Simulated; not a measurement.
# InCo3N (Pm-3m): reference runs

Reference runs on InCo3N: the cell as given and a disturbed copy.

Program: an electronic-structure code. These are calculated values, not measurements. Logs are shortened: lines on timing, memory, paths and dates and some standing lists are left out, and cuts for length are marked.

**1. The structure**

It takes space group Pm-3m (No. 221, cubic). Conventional cell: a = 3.827 Å, b = 3.827 Å, c = 3.827 Å, α = 90.00°, β = 90.00°, γ = 90.00°. In (site symmetry m-3m) has 12 Co at 2.71 Å as nearest neighbours. Co (site symmetry 4/mmm) has 2 N at 1.91 Å as nearest neighbours. N (site symmetry m-3m) is surrounded by 6 Co at 1.91 Å.

The cell comes from a database or a generator and needn't be the stable form of this composition.

**2. Single point, PBE, collinear spin, ferromagnetic start**

input.yaml

```yaml
crystal:
  lattice:
    - [3.8271013967, 0.0, 0.0]
    - [0.0, 3.8271013967, 0.0]
    - [0.0, 0.0, 3.8271013967]
  atoms:
    - { symbol: In, position: [0.0, 0.0, 0.0] }
    - { symbol: Co, position: [0.0, 0.5, 0.5], spin: 2.0 }
    - { symbol: Co, position: [0.5, 0.0, 0.5], spin: 2.0 }
    - { symbol: Co, position: [0.5, 0.5, 0.0], spin: 2.0 }
    - { symbol: "N", position: [0.5, 0.5, 0.5] }
hamiltonian:
  xc: pbe
  pseudopotentials: { kind: paw }
magnetization:
  spin_polarized: true
kpoints:
  mp_grid: { grid: [7, 7, 7] }
scf:
  occupations: { method: fermi_dirac, width: 0.05 }
output:
  forces: true
  stress: true
  eigenvalues: true
```

Potentials or basis: built-in PAW.

On the command line:

```bash
> dft run input.yaml --threads 2 --pin off --max-ram 5120MiB --backend cpu --events-out ev --progress --plain --runs-dir out
```

Standard output:

```text
Warning: RAYON_NUM_THREADS=2 ignored (pool sized by the plan → 2); use --threads N
Engine: dft, aarch64-unknown-linux-gnu
Pseudopotentials: kind: paw
Pseudopotential: In, paw, valence charge 13, recommended cutoff 420 eV (normal), In.paw
Pseudopotential: Co, paw, valence charge 17, recommended cutoff 420 eV (normal), Co.paw
Pseudopotential: N, paw, valence charge 5, recommended cutoff 420 eV (normal), N.paw
Functional definition: PBE
  parameter kappa = 0.804
  parameter beta = 0.06672455060314922
  exchange = pbe_x(kappa = kappa, mu = beta*pi^2/3)
  correlation = pbe_c(beta = beta)
Crystal: 5 atoms, lattice volume = 56.054 Å³
Basis set: ecut = 420 eV, 1045 PW (Γ), exchange–correlation on 54×54×54 points (8 copies of the dense FFT grid, shifted against one another)
Bands: 45, of which v1, the nominal top of the filled ones, is band 35 counted from 1 (34 counted from 0)
Symmetry: 48 space group operations
Space group: Pm-3m (ITA 221), of the structure as read, at distance tolerance 3.8e-5 Å
Magnetic group: BNS 221.92 (UNI 1594), of the structure as read, at distance tolerance 3.8e-5 Å
k-points: 20 of 343
Non-local potential: In, projectors of the file, l = 0: 2, l = 1: 2, l = 2: 2, l = 3: 2
Non-local potential: Co, projectors of the file, l = 0: 3, l = 1: 2, l = 2: 3, l = 3: 1
Non-local potential: N, projectors of the file, l = 0: 2, l = 1: 2, l = 2: 1
PAW form: soft (Blöchl's): semilocal exchange-correlation on the pseudo side does not see the compensation charge
PAW one-centre angular grid: In, 590 points (default); XC on 64 Gauss nodes
PAW one-centre angular grid: Co, 590 points (default); XC on 64 Gauss nodes
PAW one-centre angular grid: N, 110 points (default); XC on 64 Gauss nodes
Initial density: superposition of atomic densities (chi_scale 0.1, normalization cell, long waves kept (reshape's long-wave potential 0.01 eV rms))
Starting moments: Σ|m| = 6 μB on 3 of 5 sites
Initial wavefunctions: pseudopotential atomic-orbital guess
Functional: x = pbe(κ = 0.804, μ = 0.2195149727645171), c = pbe(β = 0.06672455060314922)
iter 1 solved again at ethr=1.41e-3 eV; its pass at ethr=3.10e-3 eV (dr2=9.74e-1 eV) is discarded
SCF iter   1: F=—  HF=-21354.709902 eV  |F-HF|=—  |Δ(HF+E_count)|=         —  Δρ=9.44e-2 (↑6.86e-2 ↓9.44e-2)  dr2=9.71e-1  dr2_m=2.99e0  M=3.219 μB ∫|m|=3.596 μB  β_m=0.30  ethr=1.41e-3  ⟨swp⟩=1.1  Hψ=8307  notcnv=0
Mixer restart at iter 1: flushing history
preconditioner: auto → Kerker (q_TF=auto, 2.824 Å⁻¹)  [metal: Δε(μ)=0.066 eV  Ē_g=10.895 eV  σ=0.050 eV  W_gap=0.29  n_scr=18 (ndim 8)  ℏωp=33.3 eV  f_vac=0.000  D(μ)=3.06/eV (n_scr^D=26)]
spin=Collinear: Kerker preconditioning applied to the charge; magnetization (m = ρ↑ − ρ↓) channel mixes plain (no charge-response kernel on spin).
SCF iter   2: F=—  HF=-21356.976593 eV  |F-HF|=—  |Δ(HF+E_count)|=    2.27e0  Δρ=7.32e-2 (↑4.76e-2 ↓7.32e-2)  dr2=8.10e-1  dr2_m=1.64e0  M=3.168 μB ∫|m|=3.541 μB  β_m=0.65  ethr=1.41e-3  ⟨swp⟩=2.0  Hψ=2425  notcnv=0
SCF iter   3: F=—  HF=-21360.525042 eV  |F-HF|=—  |Δ(HF+E_count)|=    3.55e0  Δρ=1.53e-2 (↑1.53e-2 ↓1.27e-2)  dr2=1.80e-1  dr2_m=6.47e-2  M=2.824 μB ∫|m|=3.176 μB  β_m=0.78  ethr=1.17e-3  ⟨swp⟩=3.0  Hψ=4049  notcnv=0  defer=114
SCF iter   4: F=—  HF=-21360.422292 eV  |F-HF|=—  |Δ(HF+E_count)|=         —  Δρ=4.11e-3 (↑4.04e-3 ↓4.11e-3)  dr2=5.99e-2  dr2_m=7.84e-4  M=2.781 μB ∫|m|=3.114 μB  β_m=0.78  ethr=2.61e-4  ⟨swp⟩=2.2  Hψ=2934  notcnv=0  defer=122
Mixer restart at iter 4: flushing history
SCF iter   5: F=—  HF=-21360.437719 eV  |F-HF|=—  |Δ(HF+E_count)|=   1.54e-2  Δρ=1.02e-2 (↑1.02e-2 ↓9.94e-3)  dr2=1.09e-1  dr2_m=5.30e-5  M=2.785 μB ∫|m|=3.115 μB  β_m=0.52  ethr=8.68e-5  ⟨swp⟩=2.0  Hψ=3359  notcnv=0  defer=122
SCF iter   6: F=—  HF=-21360.426354 eV  |F-HF|=—  |Δ(HF+E_count)|=   1.14e-2  Δρ=3.39e-3 (↑2.85e-3 ↓3.39e-3)  dr2=1.17e-2  dr2_m=9.28e-5  M=2.790 μB ∫|m|=3.120 μB  β_m=0.54  ethr=8.68e-5  ⟨swp⟩=2.0  Hψ=2824  notcnv=0  defer=124
SCF iter   7: F=—  HF=-21360.431473 eV  |F-HF|=—  |Δ(HF+E_count)|=   5.12e-3  Δρ=8.91e-4 (↑5.64e-4 ↓8.91e-4)  dr2=9.16e-4  dr2_m=2.70e-5  M=2.797 μB ∫|m|=3.127 μB  β_m=0.77  ethr=1.70e-5  ⟨swp⟩=2.0  Hψ=3506  notcnv=0  defer=124
SCF iter   8: F=—  HF=-21360.431652 eV  |F-HF|=—  |Δ(HF+E_count)|=   1.79e-4  Δρ=2.80e-4 (↑2.45e-4 ↓2.80e-4)  dr2=1.20e-4  dr2_m=3.15e-7  M=2.797 μB ∫|m|=3.128 μB  β_m=0.89  ethr=1.33e-6  ⟨swp⟩=2.0  Hψ=2337  notcnv=0  defer=124
SCF iter   9: F=—  HF=-21360.431651 eV  |F-HF|=—  |Δ(HF+E_count)|=   1.38e-6  Δρ=1.03e-4 (↑1.03e-4 ↓1.03e-4)  dr2=1.54e-5  dr2_m=2.95e-9  M=2.796 μB ∫|m|=3.127 μB  β_m=0.92  ethr=1.74e-7  ⟨swp⟩=2.0  Hψ=2293  notcnv=0  defer=124
SCF iter  10: F=—  HF=-21360.431431 eV  |F-HF|=—  |Δ(HF+E_count)|=   2.20e-4  Δρ=4.21e-5 (↑2.12e-5 ↓4.21e-5)  dr2=1.26e-6  dr2_m=1.50e-7  M=2.797 μB ∫|m|=3.127 μB  β_m=0.96  ethr=2.24e-8  ⟨swp⟩=2.0  Hψ=2682  notcnv=0  defer=124
SCF iter  11: F=—  HF=-21360.431432 eV  |F-HF|=—  |Δ(HF+E_count)|=   7.52e-7  Δρ=1.28e-5 (↑1.02e-5 ↓1.28e-5)  dr2=1.14e-7  dr2_m=4.17e-8  M=2.797 μB ∫|m|=3.127 μB  β_m=0.98  ethr=1.83e-9  ⟨swp⟩=2.0  Hψ=2642  notcnv=0  defer=124
SCF iter  12: F=—  HF=-21360.431432 eV  |F-HF|=—  |Δ(HF+E_count)|=   3.34e-8  Δρ=3.70e-6 (↑3.70e-6 ↓1.88e-6)  dr2=6.65e-9  dr2_m=1.95e-9  M=2.797 μB ∫|m|=3.127 μB  β_m=0.99  ethr=1.65e-10  ⟨swp⟩=2.0  Hψ=2524  notcnv=0  defer=124
SCF iter  13: F=-21360.431432 eV  HF=-21360.431432 eV  |F-HF|=5.97e-10  |Δ(HF+E_count)|=  3.06e-10  Δρ=8.69e-7 (↑8.69e-7 ↓8.38e-7)  dr2=1.02e-9  dr2_m=7.40e-12  M=2.797 μB ∫|m|=3.127 μB  ethr=9.63e-12  ⟨swp⟩=7.5  Hψ=6441  notcnv=0
SCF 1 converged in 13 iterations: F = -21360.431432 eV  dr2 = 1.02e-9
SCF converged after 13 iterations
Magnetization: 2.7969 μB (35.8984 up, 33.1016 down)
Absolute magnetization: 3.1264 μB (∫|ρ↑−ρ↓|, with the PAW one-centre terms)
Spin contamination: 0.0410 ħ² per cell (⟨S²⟩ above its minimum at these occupations)
Per-site moments (μB) at R_I (Å): [(-0.03359076840510332, 1.1162948568317193), (0.8924273314618447, 0.789339663069375), (0.8924273314618444, 0.789339663069375), (0.8924273314618449, 0.789339663069375), (0.10750256752366588, 0.789339663069375)]
Free energy (F): -21360.431432 eV
Harris-Foulkes:  -21360.431432 eV  (|F-HF|=5.97e-10)
Internal energy: -21360.408820 eV  (E = F + TS)
E sigma→0 (E₀):  -21360.420126 eV
Entropy (-TS):   -0.022612 eV (-4.522 meV/atom)
Fermi energy:    17.637660 eV
--- Per-component energies (eV) ---
  E_band       = -685.668676
  E_kinetic    = 1738.035462
  E_local      = -10373.503569  (includes V_loc(G=0)·N_el)
  E_nonlocal   = 1793.206530
  E_hartree    = 4376.591382
  E_xc         = -751.902104
  E_vxc        = -791.031815  (∫ρ·V_xc dr)
  E_paw        = -8837.936724  (= ΣΔE_a)
  E_vpaw       = -1805.562445  (= ΣTr[D̂ρ^β])
  E_aug_tail   = 0.000269  (compensation charges beyond the density's cutoff)
  E_ewald      = -9304.900065
  E_smearing   = -0.022612  (= −TS)
  E_closure    = -0.000000  (closes the sum)
  Σ components = -21360.431432   (vs F -21360.431432, Δ=0.00e0)
--- Forces (eV/Å), atoms counted from 1 ---
  atom   1  In    -0.00000000    -0.00000000     0.00000000
  atom   2  Co     0.00000000     0.00000000    -0.00000000
  atom   3  Co     0.00000000    -0.00000000     0.00000000
  atom   4  Co     0.00000000     0.00000000    -0.00000000
  atom   5  N      0.00000000    -0.00000000     0.00000000
  max |Σ_I F_I| component: 2.05e-28 eV/Å
--- Stress (GPa, compression-positive) ---
        3.414742       0.000000       0.000000
       -0.000000       3.414742       0.000000
        0.000000       0.000000       3.414742
  P = ⅓ Tr σ = 3.4147 GPa (34.147 kbar)
--- Band table (eV; the first three rows and the last of 40) ---
  k-point 0 ↑: bands = ["-77.9140", "-77.8945", "-77.8945", "-41.7151", "-41.7151", "-41.7151", "-40.9676", "-40.9676", "-40.9676", "-40.9570", "-40.9570", "-40.9570", "0.0527", "2.9316", "2.9316", "3.0283", "3.0283", "3.0283", "8.6427", "12.1734", "12.1734", "12.1734", "13.9208", "13.9208", "13.9208", "14.4781", "14.4781", "16.0346", "16.0346", "16.3354", "16.3354", "16.3354", "16.6481", "16.6481", "16.6481", "17.0013", "18.9155", "20.0986", "20.0986", "20.0986", "23.2569", "23.2569", "27.1421", "28.1214", "28.1214"]
  k-point 1 ↑: bands = ["-77.9132", "-77.8955", "-77.8947", "-41.7148", "-41.7148", "-41.7147", "-40.9684", "-40.9672", "-40.9672", "-40.9577", "-40.9577", "-40.9572", "0.1381", "2.9379", "2.9589", "3.0264", "3.0264", "3.0305", "8.7281", "11.7164", "12.0703", "12.0703", "13.9350", "14.0219", "14.0219", "14.3509", "14.5892", "16.0306", "16.0390", "16.2342", "16.2342", "16.3065", "16.6483", "16.6570", "16.6570", "16.9204", "18.9753", "19.5859", "20.4165", "20.4165", "23.3175", "24.1731", "27.3195", "27.6293", "27.6293"]
  k-point 2 ↑: bands = ["-77.9109", "-77.8978", "-77.8946", "-41.7141", "-41.7141", "-41.7138", "-40.9702", "-40.9661", "-40.9661", "-40.9595", "-40.9595", "-40.9575", "0.3431", "2.9521", "3.0201", "3.0222", "3.0222", "3.0354", "8.8141", "11.1755", "11.8797", "11.8797", "13.7098", "13.9683", "14.1793", "14.1793", "14.8896", "15.7873", "16.0129", "16.0801", "16.0801", "16.2405", "16.6487", "16.6891", "16.6891", "16.6965", "19.1511", "19.2484", "21.1440", "21.1440", "23.5266", "25.6940", "25.9199", "26.6428", "26.6428"]
  k-point 19 ↓: bands = ["-76.7820", "-76.7810", "-76.7810", "-40.6252", "-40.4870", "-40.4870", "-39.9568", "-39.9562", "-39.9562", "-39.8783", "-39.8783", "-39.8777", "1.6208", "2.9153", "2.9153", "2.9411", "3.1377", "3.1377", "9.8357", "9.8818", "9.8818", "11.5741", "14.5690", "14.8292", "14.8292", "15.9605", "15.9605", "16.1346", "16.2364", "16.2364", "16.3360", "17.2190", "17.2190", "17.9885", "18.0635", "18.0635", "19.4363", "19.4363", "19.4838", "20.3685", "24.8236", "25.5888", "25.5888", "27.7552", "33.1110"]
```

Run time: 4.5 s. Hardware: 2 threads of Arm Neoverse V2, shared host; peak memory 0.44 GiB.

What came out:

* Free energy: -21360.4314 eV
* Pressure: 3.4 GPa
* Band gap on the k mesh: none (metal or under the smearing width)
* Net moment: 2.80 μB per cell
* Absolute moment: 3.13 μB per cell
* Site moments: In -0.03; Co +0.89; N +0.11 μB

Levels at points of the mesh, in eV from the Fermi level:
Spin up:
```tsv
k point	band 33	band 34	band 35	band 36	band 37	band 38	band 39	band 40
(0.00, 0.00, 0.00)	-0.99	-0.99	-0.99	-0.64	1.28	2.46	2.46	2.46
```
Spin down:
| k point | band 30 | band 31 | band 32 | band 33 | band 34 | band 35 | band 36 | band 37 |
| --- | --- | --- | --- | --- | --- | --- | --- | --- |
| (0.00, 0.00, 0.00) | -0.69 | -0.69 | -0.69 | 0.38 | 0.38 | 0.38 | 0.51 | 1.83 |

Caveat: the pressure holds a Pulay correction of +0.3 GPa for the finite cutoff. With open d or f shells a metallic result of PBE can be an artefact of self-interaction; +U or a hybrid may open a gap.

(Part 1 of 2 ends here.)
